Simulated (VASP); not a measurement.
# Li2Se (Fm-3m) in VASP: notebook, part 2 of 3

VASP 6.6.1. The steps go on from the part before.

## (3) Band structure, PBE

Input file POSCAR:

```
Li2Se
1.0
    0.0000000000      3.0025000000      3.0025000000
    3.0025000000      0.0000000000      3.0025000000
    3.0025000000      3.0025000000      0.0000000000
Se Li
1 2
Direct
    0.0000000000      0.0000000000      0.0000000000
    0.7500000000      0.7500000000      0.7500000000
    0.2500000000      0.2500000000      0.2500000000
```

Input file INCAR.step1:

```
SYSTEM = Li2Se
PREC = Accurate ; ENCUT = 520
EDIFF = 1E-6 ; ISMEAR = -1
SIGMA = 0.05 ; LREAL = .FALSE.
LASPH = .TRUE. ; NELM = 100
ALGO = Normal ; ISIF = 2
LWAVE = .FALSE. ; LCHARG = .TRUE.
GGA = PE
```

Input file KPOINTS.step1:

```
Automatic mesh
0
G
  8 8 8
  0 0 0
```

Input file INCAR.step2:

```
SYSTEM = Li2Se
PREC = Accurate ; ENCUT = 520
EDIFF = 1E-6 ; ISMEAR = 0
SIGMA = 0.05 ; LREAL = .FALSE.
LASPH = .TRUE. ; NELM = 100
ALGO = Normal ; ISIF = 2
LWAVE = .FALSE. ; LCHARG = .FALSE.
GGA = PE ; ICHARG = 11
```

Input file KPOINTS.step2:

```
path GXWKGLUWLK,UX
20
line-mode
reciprocal
 0.0000000000  0.0000000000  0.0000000000  G
 0.5000000000  0.0000000000  0.5000000000  X

 0.5000000000  0.0000000000  0.5000000000  X
 0.5000000000  0.2500000000  0.7500000000  W

 0.5000000000  0.2500000000  0.7500000000  W
 0.3750000000  0.3750000000  0.7500000000  K

 0.3750000000  0.3750000000  0.7500000000  K
 0.0000000000  0.0000000000  0.0000000000  G

 0.0000000000  0.0000000000  0.0000000000  G
 0.5000000000  0.5000000000  0.5000000000  L

 0.5000000000  0.5000000000  0.5000000000  L
 0.6250000000  0.2500000000  0.6250000000  U

 0.6250000000  0.2500000000  0.6250000000  U
 0.5000000000  0.2500000000  0.7500000000  W

 0.5000000000  0.2500000000  0.7500000000  W
 0.5000000000  0.5000000000  0.5000000000  L

 0.5000000000  0.5000000000  0.5000000000  L
 0.3750000000  0.3750000000  0.7500000000  K

 0.6250000000  0.2500000000  0.6250000000  U
 0.5000000000  0.0000000000  0.5000000000  X
```

Potentials or basis: VASP PAW PBE potentials, release 64 (Se, Li_sv).

The run is started by

```sh
cat potpaw_PBE.64/Se/POTCAR potpaw_PBE.64/Li_sv/POTCAR > POTCAR
cp INCAR.step1 INCAR
cp KPOINTS.step1 KPOINTS
mpirun -np 1 vasp_std > vasp.out
cp INCAR.step2 INCAR
cp KPOINTS.step2 KPOINTS
mpirun -np 1 vasp_std > vasp.out
```

OUTCAR:

```text
SYSTEM = Li2Se
   PREC = Accurate
   ENCUT = 520
   EDIFF = 1E-6
   ISMEAR = 0
   LREAL = .FALSE.
   LASPH = .TRUE.
   NELM = 100
   ISIF = 2
   GGA = PE
   ICHARG = 11

 ion  position               nearest neighbor table
   1  0.000  0.000  0.000-   2 2.60   3 2.60   2 2.60   2 2.60   2 2.60   3 2.60   3 2.60   3 2.60

   2  0.750  0.750  0.750-   1 2.60   1 2.60   1 2.60   1 2.60
   3  0.250  0.250  0.250-   1 2.60   1 2.60   1 2.60   1 2.60

  LATTYP: Found a face centered cubic cell.
 ALAT       =     6.0050000000

  Lattice vectors:

 A1 = (   0.0000000000,   3.0025000000,   3.0025000000)
 A2 = (   3.0025000000,   0.0000000000,   3.0025000000)
 A3 = (   3.0025000000,   3.0025000000,   0.0000000000)

Analysis of symmetry for initial positions (statically):
=====================================================================
 Subroutine PRICEL returns:
 Original cell was already a primitive cell.

 Routine SETGRP: Setting up the symmetry group for a
 face centered cubic supercell.

 Subroutine GETGRP returns: Found 48 space group operations
 (whereof 48 operations were pure point group operations)
 out of a pool of 48 trial point group operations.

The static configuration has the point symmetry O_h .

Analysis of symmetry for dynamics (positions and initial velocities):
=====================================================================
 Subroutine PRICEL returns:
 Original cell was already a primitive cell.

 Routine SETGRP: Setting up the symmetry group for a
 face centered cubic supercell.

 Subroutine GETGRP returns: Found 48 space group operations
 (whereof 48 operations were pure point group operations)
 out of a pool of 48 trial point group operations.

The dynamic configuration has the point symmetry O_h .

 Subroutine INISYM returns: Found 48 space group operations
 (whereof 48 operations are pure point group operations),
 and found     1 'primitive' translations

----------------------------------------------------------------------------------------

                                     Primitive cell

  volume of cell :      54.1351

  direct lattice vectors                    reciprocal lattice vectors
     0.000000000  3.002500000  3.002500000    -0.166527893  0.166527893  0.166527893
     3.002500000  0.000000000  3.002500000     0.166527893 -0.166527893  0.166527893
     3.002500000  3.002500000  0.000000000     0.166527893  0.166527893 -0.166527893

  length of vectors
     4.246176221  4.246176221  4.246176221     0.288434772  0.288434772  0.288434772

  position of ions in fractional coordinates (direct lattice)
     0.000000000  0.000000000  0.000000000
     0.750000000  0.750000000  0.750000000
     0.250000000  0.250000000  0.250000000

  ion indices of the primitive-cell ions
   primitive index   ion index
                 1           1
                 2           2
                 3           3

----------------------------------------------------------------------------------------

 KPOINTS: path GXWKGLUWLK,UX

Interpolating k-points between supplied coordinates.

 Line segments in fractional coordinates (reciprocal lattice):
    0.000000  0.000000  0.000000  ...  0.500000  0.000000  0.500000
    0.500000  0.000000  0.500000  ...  0.500000  0.250000  0.750000
    0.500000  0.250000  0.750000  ...  0.375000  0.375000  0.750000
    0.375000  0.375000  0.750000  ...  0.000000  0.000000  0.000000
    0.000000  0.000000  0.000000  ...  0.500000  0.500000  0.500000
    0.500000  0.500000  0.500000  ...  0.625000  0.250000  0.625000
    0.625000  0.250000  0.625000  ...  0.500000  0.250000  0.750000
[... 38 lines left out ...]
   ions per type =               1   2
   NGX,Y,Z   is equivalent  to a cutoff of  12.53, 12.53, 12.53 a.u.
   NGXF,Y,Z  is equivalent  to a cutoff of  25.06, 25.06, 25.06 a.u.
 SYSTEM =  Li2Se
   PREC   = accura    normal or accurate (medium, high low for compatibility)
   ISTART =      0    job   : 0-new  1-cont  2-samecut
   ICHARG =     11    charge: 1-file 2-atom 10-const
   ISPIN  =      1    spin polarized calculation?
   LNONCOLLINEAR =      F non collinear calculations
   LSORBIT =      F    spin-orbit coupling
   LASPH  =      T    aspherical Exc in radial PAW
   ENCUT  =  520.0 eV  38.22 Ry    6.18 a.u.   7.90  7.90  7.90*2*pi/ulx,y,z
   NELM   =    100;   NELMIN=  2; NELMDL=  0     # of ELM steps
   EDIFF  = 0.1E-05   stopping-criterion for ELM
   LREAL  =      F    real-space projection
   EDIFFG = 0.1E-04   stopping-criterion for IOM
   NSW    =      0    number of steps for IOM
   IBRION =     -1    ionic relax: 0-MD 1-quasi-New 2-CG
   NFREE  =      0    steps in history (QN), initial steepest desc. (CG)
   ISIF   =      2    stress and relaxation
   ISYM   =      2    0-nonsym 1-usesym 2-fastsym
   POTIM  = 0.5000    time-step for ionic-motion
   TEBEG  =    0.0;   TEEND  =   0.0 temperature during run
   PSTRESS=    0.0 pullay stress
   NELECT =      12.0000    total number of electrons
   NUPDOWN=      -1.0000    fix difference up-down
   EMIN   =  10.00;   EMAX   =-10.00  energy-range for DOS
   EFERMI =   0.00;   METHOD = LEGACY
   ISMEAR =     0;   SIGMA  =   0.05  broadening in eV -4-tet -1-fermi 0-gaus
   EFERMI_NEDOS =   21; number of points for ismear=-14 and -15
   IALGO  =     38    algorithm
   IMIX   =      4    mixing-type and parameters
     AMIX     =   0.40;   BMIX     =  1.00
     AMIX_MAG =   1.60;   BMIX_MAG =  1.00
  volume/ion in A,a.u.               =      18.05       121.77
  Fermi-wavevector in a.u.,A,eV,Ry     =   0.990776  1.872296 13.355989  0.981637
  Thomas-Fermi vector in A             =   2.122471
   LORBIT       =      0    0 simple, 1 ext, 2 COOP (PROOUT), +10 PAW based schemes
   GGA     = PE    functional components
   LHFCALC =     F    Hartree Fock is set to
   AEXX    =    0.0000 exact exchange contribution
   IVDW    =     0    specifies the selected vdW correction
   LEPSILON=     F    determine dielectric tensor
   LRPA    =     F    only Hartree local field effects (RPA)
 non-spin polarized calculation
 Gauss-broadening in eV      SIGMA  =   0.05
  energy-cutoff  :      520.00
  volume of cell :       54.14
 maximum number of plane-waves:      1476
 NGX is ok and might be reduce to    32

 number of electron      12.0000012 magnetization

 Free energy of the ion-electron system (eV)
  ---------------------------------------------------
  ext. energy  EPLUGINS =         0.00000000
  ---------------------------------------------------
  free energy    TOTEN  =       -11.35101645 eV

  energy without entropy =      -11.35101645  energy(sigma->0) =      -11.35101645

 E-fermi :   1.2841     XC(G=0):  -8.2614

 val. band max:        0.9970602460   @ k =   0.0000   0.0000   0.0000
 cond. band min:       3.9705267355   @ k =   0.5000   0.0000   0.5000
 fundamental gap:      2.9734664896
 Fermi energy:         1.2841174925

 k-point     1 :       0.0000    0.0000    0.0000
  band No.  band energies     occupation
      1     -43.7241      2.00000
      2     -43.7002      2.00000
      3     -10.3902      2.00000
      4       0.9971      2.00000
      5       0.9971      2.00000
      6       0.9971      2.00000
      7       4.3863      0.00000
      8       6.6156      0.00000
      9       6.6156      0.00000
     10       6.6156      0.00000
[... 287 lines left out ...]
 k-point    24 :       0.5000    0.0395    0.5395
  band No.  band energies     occupation
      1     -43.7155      2.00000
      2     -43.7078      2.00000
      3      -9.9169      2.00000
      4      -1.2644      2.00000
      5      -0.4603      2.00000
      6      -0.4544      2.00000
      7       4.0522      0.00000
      8       7.2266      0.00000
      9      11.0041      0.00000
     10      11.3273      0.00000

 [... further k-points ...]

------------------------ aborting loop because EDIFF is reached ----------------------------------------

  FORCE on cell =-STRESS in cart. coord.  units (eV):
  Direction    XX          YY          ZZ          XY          YZ          ZX
  --------------------------------------------------------------------------------------
  -------------------------------------------------------------------------------------
  Total       -0.2993115     -0.2993115     -0.2993115      0.0000000      0.0000000      0.0000000
  in kB       -8.8583941     -8.8583941     -8.8583941      0.0000000      0.0000000      0.0000000
  external PRESSURE =      -8.8583941 kB  Pullay stress =       0.0000000 kB

 VOLUME and BASIS-vectors are now :
 -----------------------------------------------------------------------------
  energy-cutoff  :      520.00
  volume of cell :       54.14
      direct lattice vectors                 reciprocal lattice vectors
     0.000000000  3.002500000  3.002500000    -0.166527893  0.166527893  0.166527893
     3.002500000  0.000000000  3.002500000     0.166527893 -0.166527893  0.166527893
     3.002500000  3.002500000  0.000000000     0.166527893  0.166527893 -0.166527893

 POSITION                                       TOTAL-FORCE (eV/Angst)
 -----------------------------------------------------------------------------------
      0.00000      0.00000      0.00000        -0.000000     -0.000000     -0.000000
      4.50375      4.50375      4.50375        -0.000000      0.000000      0.000000
      1.50125      1.50125      1.50125         0.000000     -0.000000     -0.000000
 -----------------------------------------------------------------------------------
    total drift:                               -0.000000     -0.000000      0.000000

  FREE ENERGIE OF THE ION-ELECTRON SYSTEM (eV)
  ---------------------------------------------------
  free  energy   TOTEN  =       -11.3510164480 eV

  energy  without entropy=      -11.3510164480  energy(sigma->0) =      -11.35101645
```

Wall time 85 s (1 thread of Intel Xeon Platinum 8175M at 2.50GHz (Skylake/Cascade Lake), shared host); peak memory 0.25 GiB.

Results:

```yaml
Band_gap_on_the_k_mesh: 2.97 eV, indirect (least direct gap 3.39 eV)
Band_gap_along_the_path: 2.97 eV, indirect (least direct gap 3.39 eV)
```

Levels at the corners of the path, in eV from the valence-band top:
| point | band 2 | band 3 | band 4 | band 5 | band 6 | band 7 | band 8 | band 9 | band 10 |
| --- | --- | --- | --- | --- | --- | --- | --- | --- | --- |
| Γ | -44.70 | -11.39 | 0.00 | 0.00 | 0.00 | 3.39 | 5.62 | 5.62 | 5.62 |
| X | -44.70 | -10.91 | -2.27 | -1.44 | -1.44 | 2.97 | 6.18 | 10.31 | 10.31 |
| X | -44.70 | -10.91 | -2.27 | -1.44 | -1.44 | 2.97 | 6.18 | 10.31 | 10.31 |
| W | -44.71 | -10.91 | -1.90 | -1.90 | -1.75 | 5.15 | 6.38 | 8.04 | 8.04 |
| W | -44.71 | -10.91 | -1.90 | -1.90 | -1.75 | 5.15 | 6.38 | 8.04 | 8.04 |
| K | -44.71 | -10.92 | -2.09 | -2.06 | -1.17 | 4.10 | 7.25 | 8.44 | 8.92 |
| K | -44.71 | -10.92 | -2.09 | -2.06 | -1.17 | 4.10 | 7.25 | 8.44 | 8.92 |
| Γ | -44.70 | -11.39 | 0.00 | 0.00 | 0.00 | 3.39 | 5.62 | 5.62 | 5.62 |
| Γ | -44.70 | -11.39 | 0.00 | 0.00 | 0.00 | 3.39 | 5.62 | 5.62 | 5.62 |
| L | -44.71 | -11.02 | -2.90 | -0.53 | -0.53 | 5.11 | 5.96 | 5.96 | 7.94 |
| L | -44.71 | -11.02 | -2.90 | -0.53 | -0.53 | 5.11 | 5.96 | 5.96 | 7.94 |
| U | -44.71 | -10.92 | -2.09 | -2.06 | -1.17 | 4.10 | 7.25 | 8.44 | 8.92 |
| U | -44.71 | -10.92 | -2.09 | -2.06 | -1.17 | 4.10 | 7.25 | 8.44 | 8.92 |
| W | -44.71 | -10.91 | -1.90 | -1.90 | -1.75 | 5.15 | 6.38 | 8.04 | 8.04 |
| W | -44.71 | -10.91 | -1.90 | -1.90 | -1.75 | 5.15 | 6.38 | 8.04 | 8.04 |
| L | -44.71 | -11.02 | -2.90 | -0.53 | -0.53 | 5.11 | 5.96 | 5.96 | 7.94 |
| L | -44.71 | -11.02 | -2.90 | -0.53 | -0.53 | 5.11 | 5.96 | 5.96 | 7.94 |
| K | -44.71 | -10.92 | -2.09 | -2.06 | -1.17 | 4.10 | 7.25 | 8.44 | 8.92 |
| U | -44.71 | -10.92 | -2.09 | -2.06 | -1.17 | 4.10 | 7.25 | 8.44 | 8.92 |
| X | -44.70 | -10.91 | -2.27 | -1.44 | -1.44 | 2.97 | 6.18 | 10.31 | 10.31 |

Caveat: the cutoff is under 1.25 times the usual one of these potentials, so pressure, stress and relaxed cells hold a basis-set (Pulay) error; the log is that of the step along the path at fixed density, whose energy, stress, charges and moments have no meaning. Expect the measured gap to be larger: semilocal functionals such as PBE lack the derivative discontinuity.

[end of part 2 of 3]
